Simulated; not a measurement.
# Sb (R-3m): further runs, part 2 of 2

Earlier steps stand in the parts before.

## Step 5: Density of states, PBE+D4

Contents of input.yaml:

```yaml
crystal:
  lattice: { a: 4.3084, b: 4.3084, c: 11.274, alpha: 90.0, beta: 90.0, gamma: 120.0 }
  space_group: 166
  reduce_to_primitive: true
  atoms:
    - { symbol: Sb, wyckoff: "6c", position: [0.0, 0.0, 0.76651] }
hamiltonian:
  xc: pbe
  pseudopotentials: { kind: paw, source: jth }
  dispersion: d4
kpoints:
  mp_grid: { grid: [8, 8, 8] }
scf:
  occupations: { method: fermi_dirac, width: 0.05 }
  n_extra_bands: 6
output:
  forces: true
  stress: true
  eigenvalues: true
  dos: { projected: false, de: 0.05, nscf_kmesh: { grid: [12, 12, 12] } }
  write_density: true
  write_potential: true
  elf: true
  volumetric_format: npy
```

Potentials or basis: JTH PAW.

The run is started by

```console
$ dft run input.yaml --threads 1 --pin off --max-ram 2560MiB --backend cpu --events-out ev --progress --plain --runs-dir out
```

It took 66 s on 1 thread of Arm Neoverse V2, shared host; peak memory 1.7 GiB.

Results (log left out):

* Free energy: -12949.2168 eV
* Pressure: 0.1 GPa
* Largest force: 0.168 eV/Å
* Band gap on the k mesh: none (metal or under the smearing width)
* Density of states at the Fermi level: 0.01 states/eV per cell

Forces on the atoms (eV/Å):
```
Sb   0.000  0.000 -0.168
Sb   0.000  0.000  0.168
```

Stress tensor (GPa, compression positive):
```
 0.26  0.00  0.00
 0.00  0.26  0.00
 0.00  0.00 -0.34
```

Levels at points of the mesh, in eV from the Fermi level:
| k point | band 11 | band 12 | band 13 | band 14 | band 15 | band 16 | band 17 | band 18 | band 19 | band 20 |
| --- | --- | --- | --- | --- | --- | --- | --- | --- | --- | --- |
| (0.00, 0.00, 0.00) | -12.81 | -4.91 | -2.16 | -1.89 | -1.89 | 1.98 | 2.60 | 2.60 | 5.06 | 5.06 |
| (0.00, 0.00, -0.50) | -10.45 | -9.73 | -2.03 | -1.92 | -0.38 | -0.29 | 0.10 | 0.41 | 7.53 | 8.30 |
| (0.00, -0.50, -0.50) | -10.44 | -8.09 | -5.52 | -3.84 | -3.75 | 1.45 | 4.84 | 5.43 | 6.84 | 9.03 |
| (-0.50, -0.50, -0.50) | -11.28 | -9.08 | -1.40 | -1.40 | -0.56 | 0.04 | 0.04 | 1.03 | 6.94 | 8.84 |

States per cell in windows of 1 eV (zero at the Fermi level; states under -8 eV left out):
| from (eV) | total |
| --- | --- |
| -8.0 | 0.45 |
| -7.0 | 0.17 |
| -6.0 | 0.30 |
| -5.0 | 0.89 |
| -4.0 | 1.44 |
| -3.0 | 1.51 |
| -2.0 | 1.34 |
| -1.0 | 0.56 |
| 0.0 | 0.97 |
| 1.0 | 1.41 |
| 2.0 | 1.38 |
| 3.0 | 1.28 |
| 4.0 | 1.50 |
| 5.0 | 1.45 |
| 6.0 | 1.03 |
| 7.0 | 1.05 |

Caveat: pairwise dispersion overbinds metals, which lowers pressure and volume.

## Step 6: Projected density of states, RPBE (cell strained at random at fixed volume)

Contents of input.yaml:

```yaml
crystal:
  lattice:
    - [2.138159, 1.303668, 3.828816]
    - [-2.089564, 1.18825, 3.839158]
    - [-0.075657, -2.484603, 3.831566]
  atoms:
    - { symbol: Sb, position: [0.76651, 0.76651, 0.76651] }
    - { symbol: Sb, position: [0.23349, 0.23349, 0.23349] }
hamiltonian:
  xc: rpbe
  pseudopotentials: { kind: paw, source: dft }
kpoints:
  mp_grid: { grid: [6, 6, 6] }
scf:
  occupations: { method: fermi_dirac, width: 0.1 }
  n_extra_bands: 6
output:
  forces: true
  stress: true
  eigenvalues: true
  dos: { projected: true, de: 0.05, nscf_kmesh: { grid: [9, 9, 9] } }
  write_density: true
  write_potential: true
  elf: true
  volumetric_format: npy
```

Potentials or basis: built-in PAW earlier set.

The run is started by

```console
$ dft run input.yaml --threads 1 --pin off --max-ram 2560MiB --backend cpu --events-out ev --progress --plain --runs-dir out
```

Run time: 30 s. Hardware: 1 thread of Arm Neoverse V2, shared host; peak memory 0.59 GiB.

The run converged. Its results:

```
Free energy                          : -18534.3868 eV
Pressure                             : 4.4 GPa
Largest force                        : 0.232 eV/Å
Band gap on the k mesh               : none (metal or under the smearing width)
Density of states at the Fermi level : 0.04 states/eV per cell
```

Forces in eV/Å, atoms in the order of the input:
```
Sb  -0.176  0.073 -0.133
Sb   0.176 -0.073  0.133
```

Stress tensor (GPa, compression positive):
```
 5.71 -2.31  2.07
-2.31  3.94 -0.79
 2.07 -0.79  3.50
```

Levels at points of the mesh, in eV from the Fermi level:
```csv
k point,band 19,band 20,band 21,band 22,band 23,band 24
"(0.00, 0.00, 0.00)",-2.44,-1.76,-1.53,1.90,2.44,3.06
"(0.00, 0.00, -0.50)",-2.07,-1.86,-0.25,-0.04,0.01,0.62
"(0.00, -0.50, 0.00)",-2.22,-1.93,-0.66,-0.53,0.09,0.25
"(0.00, -0.50, -0.50)",-5.42,-4.00,-3.34,1.64,4.78,5.79
"(-0.50, 0.00, 0.00)",-2.10,-1.78,-0.20,0.05,0.09,0.71
"(-0.50, 0.00, -0.50)",-5.50,-3.87,-3.73,1.45,4.76,5.27
"(-0.50, -0.50, 0.00)",-5.44,-4.00,-3.39,1.60,4.69,5.75
"(-0.50, -0.50, -0.50)",-1.34,-1.14,-0.40,0.08,0.63,1.27
```

States per cell in windows of 1 eV (zero at the Fermi level; states under -8 eV left out):
```
from (eV)  total  Sb 5p  Sb 5s
     -8.0   0.48   0.11   0.36
     -7.0   0.18   0.04   0.14
     -6.0   0.27   0.21   0.06
     -5.0   0.88   0.84   0.04
     -4.0   1.42   1.34   0.07
     -3.0   1.57   1.44   0.11
     -2.0   1.37   1.20   0.14
     -1.0   0.55   0.44   0.09
      0.0   0.82   0.68   0.10
      1.0   1.51   1.23   0.14
      2.0   1.41   1.08   0.08
      3.0   1.33   0.97   0.04
      4.0   1.39   0.66   0.02
      5.0   1.51   0.53   0.02
      6.0   0.97   0.13   0.01
      7.0   1.10   0.04   0.00
```

Caveat: the PAW data sets come from PBE, with cores solved anew for the run's functional, which leaves a small shift of forces and pressure. The run has no spin-orbit coupling, so splittings on Sb are missing.

## Step 7: Overview

```csv
task,level,potentials or basis,cell,k mesh,cutoff (eV),smearing,atoms under strain,gap on the mesh (eV),pressure (GPa),largest force (eV/Å)
ladder of functionals,SVWN5,PseudoDojo standard (LDA files),as given,8 × 8 × 8,1143,cold 0.05 eV,-,none,-1.2,0.01
elastic constants,PBEsol,PseudoDojo standard (PBEsol files),volume scaled by 1.15,6 × 6 × 6,1088,methfessel-paxton 0.1 eV,relaxed,none,-4.7,-
density of states,PBE+D4,JTH PAW,as given,8 × 8 × 8,1950,fermi-dirac 0.05 eV,-,none,0.1,0.17
projected density of states,RPBE,built-in PAW earlier set,cell strained at random at fixed volume,6 × 6 × 6,460,fermi-dirac 0.1 eV,-,none,4.4,0.23
```

Alike in all rows: no spin polarisation.

Caveats: the cell is more than 3 GPa from zero pressure, which shifts response properties (some runs); elastic constants of metals need much finer meshes, so these are rough (some runs); pairwise dispersion overbinds metals, which lowers pressure and volume (some runs); the PAW data sets come from PBE, with cores solved anew for the run's functional, which leaves a small shift of forces and pressure (some runs).

Absolute energies hang on the potentials; compare differences alone.
